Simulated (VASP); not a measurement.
# AlAs (F-43m) in VASP: notebook, part 2 of 2

VASP 6.6.1. The steps go on from the part before.

## 4. Optical spectrum, PBE

Contents of INCAR:

```
SYSTEM = AlAs
ALGO = Normal ; CSHIFT = 0.1
EDIFF = 1E-6 ; ENCUT = 520
GGA = PE ; ISIF = 2
ISMEAR = 0 ; LASPH = .True.
LCHARG = .False. ; LOPTICS = .True.
LREAL = .False. ; LWAVE = .False.
NBANDS = 36 ; NEDOS = 1000
NELM = 80 ; PREC = Accurate
SIGMA = 0.03
```

Contents of KPOINTS:

```
k-points
0
Gamma
  8 8 8
  0 0 0
```

Contents of POSCAR:

```
AlAs                                    
1.0
    0.0000000000      2.8408844734      2.8408844734
    2.8408844734      0.0000000000      2.8408844734
    2.8408844734      2.8408844734      0.0000000000
  Al              As            
     1     1
Direct
     0.0000000000000000    0.0000000000000000    0.0000000000000000
     0.2500000000000000    0.2500000000000000    0.2500000000000000
```

Potentials or basis: VASP PAW PBE potentials, release 64 (Al, As).

Launch:

```
$ cat potpaw_PBE.64/Al/POTCAR potpaw_PBE.64/As/POTCAR > POTCAR
$ mpirun -np 1 vasp_std > vasp.out
```

OUTCAR:

```text
SYSTEM = AlAs
   EDIFF = 1E-6
   ENCUT = 520
   GGA = PE
   ISIF = 2
   ISMEAR = 0
   LASPH = .True.
   LREAL = .False.
   NELM = 80
   PREC = Accurate

 ion  position               nearest neighbor table
   1  0.000  0.000  0.000-   2 2.46   2 2.46   2 2.46   2 2.46
   2  0.250  0.250  0.250-   1 2.46   1 2.46   1 2.46   1 2.46

  LATTYP: Found a face centered cubic cell.
 ALAT       =     5.6817689468

  Lattice vectors:

 A1 = (   0.0000000000,   2.8408844734,   2.8408844734)
 A2 = (   2.8408844734,   0.0000000000,   2.8408844734)
 A3 = (   2.8408844734,   2.8408844734,   0.0000000000)

Analysis of symmetry for initial positions (statically):
=====================================================================
 Subroutine PRICEL returns:
 Original cell was already a primitive cell.

 Routine SETGRP: Setting up the symmetry group for a
 face centered cubic supercell.

 Subroutine GETGRP returns: Found 24 space group operations
 (whereof 24 operations were pure point group operations)
 out of a pool of 48 trial point group operations.

The static configuration has the point symmetry T_d .

Analysis of symmetry for dynamics (positions and initial velocities):
=====================================================================
 Subroutine PRICEL returns:
 Original cell was already a primitive cell.

 Routine SETGRP: Setting up the symmetry group for a
 face centered cubic supercell.

 Subroutine GETGRP returns: Found 24 space group operations
 (whereof 24 operations were pure point group operations)
 out of a pool of 48 trial point group operations.

The dynamic configuration has the point symmetry T_d .

 Subroutine INISYM returns: Found 24 space group operations
 (whereof 24 operations are pure point group operations),
 and found     1 'primitive' translations

----------------------------------------------------------------------------------------

                                     Primitive cell

  volume of cell :      45.8554

  direct lattice vectors                    reciprocal lattice vectors
     0.000000000  2.840884473  2.840884473    -0.176001525  0.176001525  0.176001525
     2.840884473  0.000000000  2.840884473     0.176001525 -0.176001525  0.176001525
     2.840884473  2.840884473  0.000000000     0.176001525  0.176001525 -0.176001525

  length of vectors
[... 132 lines left out ...]
 E-fermi :   3.9425     XC(G=0):  -8.9985

 val. band max:        3.7956605682   @ k =   0.0000   0.0000   0.0000
 cond. band min:       5.2494952297   @ k =   0.5000   0.5000   0.0000
 fundamental gap:      1.4538346616
 Fermi energy:         3.9425205530

 k-point     1 :       0.0000    0.0000    0.0000
  band No.  band energies     occupation
      1      -8.0073      2.00000
      2       3.7957      2.00000
      3       3.7957      2.00000
      4       3.7957      2.00000
      5       5.7687      0.00000
      6       8.0639      0.00000
[... 433 lines left out ...]
      3       1.1331      2.00000
      4       2.2721      2.00000
      5       7.4388      0.00000
      6       8.0293      0.00000
[... 8 lines left out ...]
     15      21.9158      0.00000
     16      22.2466      0.00000

 [... further k-points ...]

 [bands above 16 left out]

------------------------ aborting loop because EDIFF is reached ----------------------------------------

  FORCE on cell =-STRESS in cart. coord.  units (eV):
  Direction    XX          YY          ZZ          XY          YZ          ZX
  --------------------------------------------------------------------------------------
  -------------------------------------------------------------------------------------
  Total        0.5477334      0.5477334      0.5477334     -0.0000000      0.0000000     -0.0000000
  in kB       19.1376699     19.1376699     19.1376699     -0.0000000      0.0000000     -0.0000000
  external PRESSURE =      19.1376699 kB  Pullay stress =       0.0000000 kB

 VOLUME and BASIS-vectors are now :
 -----------------------------------------------------------------------------
  energy-cutoff  :      520.00
  volume of cell :       45.86
      direct lattice vectors                 reciprocal lattice vectors
     0.000000000  2.840884473  2.840884473    -0.176001525  0.176001525  0.176001525
     2.840884473  0.000000000  2.840884473     0.176001525 -0.176001525  0.176001525
     2.840884473  2.840884473  0.000000000     0.176001525  0.176001525 -0.176001525

 POSITION                                       TOTAL-FORCE (eV/Angst)
 -----------------------------------------------------------------------------------
      0.00000      0.00000      0.00000        -0.000000     -0.000000      0.000000
      1.42044      1.42044      1.42044         0.000000      0.000000     -0.000000
 -----------------------------------------------------------------------------------
    total drift:                               -0.000000     -0.000000     -0.000000

  FREE ENERGIE OF THE ION-ELECTRON SYSTEM (eV)
  ---------------------------------------------------
  free  energy   TOTEN  =        -9.3807900211 eV

  energy  without entropy=       -9.3807900211  energy(sigma->0) =       -9.38079002

 electrical conductivity sigma (Mega S m-1) (frequency dependency in vasprun.xml)
  --------------------------------------------------------------------------------------
       0.000      -0.000       0.000
       0.000       0.000      -0.000
       0.000       0.000       0.000

  frequency dependent IMAGINARY DIELECTRIC FUNCTION (independent particle, no local field effects) density-density
     E(ev)      X         Y         Z        XY        YZ        ZX
  --------------------------------------------------------------------------------------------------------------
     0.00000     0.00000     0.00000     0.00000     0.00000     0.00000     0.00000
     0.62180     0.08082     0.08082     0.08082    -0.00000     0.00000     0.00000
     1.24359     0.21538     0.21538     0.21538    -0.00000     0.00000     0.00000
     1.86539     1.54461     1.54461     1.54461    -0.00000     0.00000     0.00000
     2.48719     1.54334     1.54334     1.54334    -0.00000     0.00000     0.00000
     3.10899     9.64013     9.64013     9.64013    -0.00000    -0.00000    -0.00000
[... 92 lines left out ...]
    60.93613     0.00022     0.00022     0.00022    -0.00000     0.00000    -0.00000
    61.55793     0.00021     0.00021     0.00021    -0.00000     0.00000    -0.00000

  frequency dependent      REAL DIELECTRIC FUNCTION (independent particle, no local field effects) density-density
     E(ev)        X           Y           Z          XY          YZ          ZX
  --------------------------------------------------------------------------------------------------------------
     0.00000    10.41018    10.41018    10.41018    -0.00000     0.00000     0.00000
     0.62180    10.65108    10.65108    10.65108    -0.00000    -0.00000     0.00000
     1.24359    11.50918    11.50918    11.50918    -0.00000    -0.00000     0.00000
     1.86539    13.96375    13.96375    13.96375    -0.00000    -0.00000     0.00000
     2.48719    16.75857    16.75857    16.75857    -0.00000    -0.00000     0.00000
     3.10899     7.79709     7.79709     7.79709    -0.00000    -0.00000     0.00000
[... 92 lines left out ...]
    60.93613     0.93445     0.93445     0.93445     0.00000     0.00000    -0.00000
    61.55793     0.93581     0.93581     0.93581     0.00000     0.00000    -0.00000

  frequency dependent IMAGINARY DIELECTRIC FUNCTION (independent particle, no local field effects) current-current
     E(ev)      X         Y         Z        XY        YZ        ZX
  --------------------------------------------------------------------------------------------------------------
     0.00000    30.26546    30.26546    30.26546    -0.00000    -0.00000     0.00000
     0.62180     3.18326     3.18326     3.18326    -0.00000    -0.00000     0.00000
     1.24359     1.90442     1.90442     1.90442    -0.00000    -0.00000     0.00000
     1.86539     2.93891     2.93891     2.93891    -0.00000    -0.00000     0.00000
     2.48719     2.81110     2.81110     2.81110    -0.00000    -0.00000    -0.00000
     3.10899    10.03824    10.03824    10.03824    -0.00000     0.00000     0.00000
[... 92 lines left out ...]
    60.93613     0.00001     0.00001     0.00001     0.00000    -0.00000     0.00000
    61.55793     0.00001     0.00001     0.00001     0.00000    -0.00000     0.00000

  frequency dependent      REAL DIELECTRIC FUNCTION (independent particle, no local field effects) current-current
     E(ev)        X           Y           Z          XY          YZ          ZX
  --------------------------------------------------------------------------------------------------------------
     0.00000    10.38305    10.38305    10.38305    -0.00000    -0.00000     0.00000
     0.62180    10.61961    10.61961    10.61961    -0.00000    -0.00000     0.00000
     1.24359    11.46854    11.46854    11.46854    -0.00000    -0.00000     0.00000
     1.86539    13.78645    13.78645    13.78645    -0.00000    -0.00000     0.00000
     2.48719    16.63251    16.63251    16.63251    -0.00000    -0.00000     0.00000
     3.10899     7.19088     7.19088     7.19088    -0.00000    -0.00000     0.00000
[... 92 lines left out ...]
    60.93613     0.93448     0.93448     0.93448     0.00000     0.00000    -0.00000
    61.55793     0.93584     0.93584     0.93584     0.00000     0.00000    -0.00000
```

OSZICAR:

```text
N       E                     dE             d eps       ncg     rms          rms(c)
DAV:   1     0.188776309482E+02    0.18878E+02   -0.22940E+03  2088   0.163E+02
DAV:   2    -0.877820103593E+01   -0.27656E+02   -0.26313E+02  2744   0.483E+01
DAV:   3    -0.959671962429E+01   -0.81852E+00   -0.81194E+00  2572   0.702E+00
DAV:   4    -0.960101388642E+01   -0.42943E-02   -0.42934E-02  2548   0.536E-01
DAV:   5    -0.960105764456E+01   -0.43758E-04   -0.43757E-04  2560   0.514E-02    0.319E+00
DAV:   6    -0.941271744836E+01    0.18834E+00   -0.20242E-01  2408   0.639E-01    0.188E+00
DAV:   7    -0.937952498553E+01    0.33192E-01   -0.96900E-02  2568   0.519E-01    0.632E-01
DAV:   8    -0.938048038780E+01   -0.95540E-03   -0.73860E-03  2372   0.165E-01    0.690E-02
DAV:   9    -0.938068963597E+01   -0.20925E-03   -0.20962E-04  2604   0.326E-02    0.477E-02
DAV:  10    -0.938077284486E+01   -0.83209E-04   -0.47058E-05  2336   0.136E-02    0.206E-02
DAV:  11    -0.938078982849E+01   -0.16984E-04   -0.13451E-05  2520   0.783E-03    0.861E-03
DAV:  12    -0.938079002115E+01   -0.19266E-06   -0.96758E-07  2468   0.241E-03
   1 F= -.93807900E+01 E0= -.93807900E+01  d E =-.387989E-14
 imaginary and real dielectric function
```

Run time: 35 s. Hardware: 1 thread of Intel Xeon Platinum 8259CL at 2.50GHz (Skylake/Cascade Lake), shared host; peak memory 0.19 GiB.

What came out:

```yaml
Free_energy: -9.3808 eV
Pressure: 1.9 GPa
Band_gap_on_the_k_mesh: 1.45 eV, indirect (least direct gap 1.97 eV)
```

Dielectric function (mean over the directions given):
| energy (eV) | real part | imaginary part |
| --- | --- | --- |
| 0.31 | 10.47 | 0.04 |
| 1.31 | 11.65 | 0.24 |
| 2.36 | 15.21 | 1.16 |
| 3.36 | 16.59 | 4.76 |
| 4.41 | -8.35 | 11.98 |
| 5.47 | -2.57 | 17.47 |
| 6.47 | -6.15 | 6.83 |
| 7.52 | -3.58 | 2.18 |
| 8.58 | -3.71 | 2.74 |
| 9.58 | -2.16 | 1.05 |
| 10.63 | -1.86 | 0.88 |
| 11.63 | -1.24 | 0.59 |
| 12.68 | -0.61 | 0.35 |
| 13.74 | -0.41 | 0.38 |
| 14.74 | -0.17 | 0.37 |
| 15.79 | -0.05 | 0.27 |
| 16.85 | 0.10 | 0.19 |
| 17.85 | 0.24 | 0.24 |
| 18.90 | 0.19 | 0.11 |
| 19.96 | 0.37 | 0.11 |

Caveat: spectra need much finer meshes, so this one isn't converged; independent-particle spectra lack excitons.

## 5. Against experiment

Step 3. A measured high-frequency dielectric constant of AlAs is 8.16 (a printed reference work, textbook); the calculated 9.36 misses it by +14.7 %.
